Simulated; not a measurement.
# AlHO2, space group Pmn2_1: a single point from a YAML input

Computed with the Python package of the program (0.2.0).

Input file `input.yaml`:
```yaml
crystal:
  lattice:
    - [2.83203, 0.0, 0.0]
    - [0.0, 4.22417, 0.0]
    - [0.0, 0.0, 4.71247]
  atoms:
    - { symbol: Al, position: [0.0, 0.7251, 0.0] }
    - { symbol: Al, position: [0.5, 0.2749, 0.5] }
    - { symbol: H, position: [0.0, 0.8002, 0.4834] }
    - { symbol: H, position: [0.5, 0.1998, 0.9834] }
    - { symbol: O, position: [0.0, 0.5013, 0.656] }
    - { symbol: O, position: [0.5, 0.4987, 0.156] }
    - { symbol: O, position: [0.0, 0.0008, 0.353] }
    - { symbol: O, position: [0.5, 0.9992, 0.853] }
kpoints:
  mp_grid: { grid: [6, 4, 4] }
hamiltonian:
  xc: pbesol
scf:
  occupations: { method: fixed }
basis:
  ecutwfc: "16 Ha"
output:
  stress: true
  eigenvalues: true
```

`yaml_run_alho2.py`
```python
"""Run a YAML input for AlHO2 from Python."""

import warnings

import dft as az

warnings.simplefilter("ignore", az.DeckWarning)

out = az.Session.from_deck("input.yaml").plan().execute()
summary = out.report

print(f"free energy      {summary['free_energy_ev']:.5f} eV")
print(f"per atom         {summary['free_energy_ev'] / len(out.lattice.sites):.5f} eV")
print(f"SCF iterations   {summary['n_iterations']}  (converged: {summary['converged']})")

print("band  energy (eV)  occupation, at k =", summary["kpoints_frac"][0])
for band, (e, occ) in enumerate(zip(summary["eigenvalues_ev"][0], summary["occupations"][0]), start=1):
    print(f"{band:4d} {e:12.4f} {occ:9.4f}")

edges = summary.get("band_edges_ev")
if edges:
    print(f"band edges on the mesh: {edges[0]:.3f} and {edges[1]:.3f} eV, gap {edges[1] - edges[0]:.3f} eV")
else:
    print("no band edges reported (a metal, or a gap too narrow for this smearing); Fermi level", round(summary["fermi_energy_ev"], 3), "eV")

used = summary["setup"]
print("cutoffs (eV):", used["ecut_ev"], used["ecutrho_ev"], " FFT grid:", used["fft_dense"])
print("cell volume {:.3f} A^3, {} symmetry operations".format(used["cell_volume_ang3"], used["n_sym_ops"]))
```

Output of `python yaml_run_alho2.py`:
```text
free energy      -3332.42221 eV
per atom         -416.55278 eV
SCF iterations   7  (converged: True)
band  energy (eV)  occupation, at k = [0.0, 0.0, 0.0]
   1     -13.1665    2.0000
   2     -11.1761    2.0000
   3     -10.1040    2.0000
   4      -9.8139    2.0000
   5      -1.1614    2.0000
   6       0.6017    2.0000
   7       1.5584    2.0000
   8       2.0825    2.0000
   9       3.7622    2.0000
  10       4.0497    2.0000
  11       4.8512    2.0000
  12       5.5254    2.0000
  13       5.6471    2.0000
  14       6.1111    2.0000
  15       6.4752    2.0000
  16       6.6889    2.0000
  17      12.6204    0.0000
  18      15.7137    0.0000
  19      15.7937    0.0000
  20      17.2768    0.0000
  21      18.1034    0.0000
  22      19.8717    0.0000
band edges on the mesh: 6.689 and 12.620 eV, gap 5.931 eV
cutoffs (eV): 435.382179935808 1741.528719743232  FFT grid: [20, 30, 36]
cell volume 56.375 A^3, 4 symmetry operations
```

Reading the output:
- Total energies depend on the potentials; only differences at equal settings carry meaning.
- Semilocal gaps usually lie well under measured ones.
- The structure is a deposited one; some such entries were measured under pressure or heat, so a shift against it needn't be the functional's error alone.
- Levels are Kohn-Sham eigenvalues on this mesh.
- Run time: 5.1 s on 1 thread of Arm Neoverse V1, on a shared host, peak memory 0.37 GiB.

(Lines on the test bed's own set-up are left out of the output.)
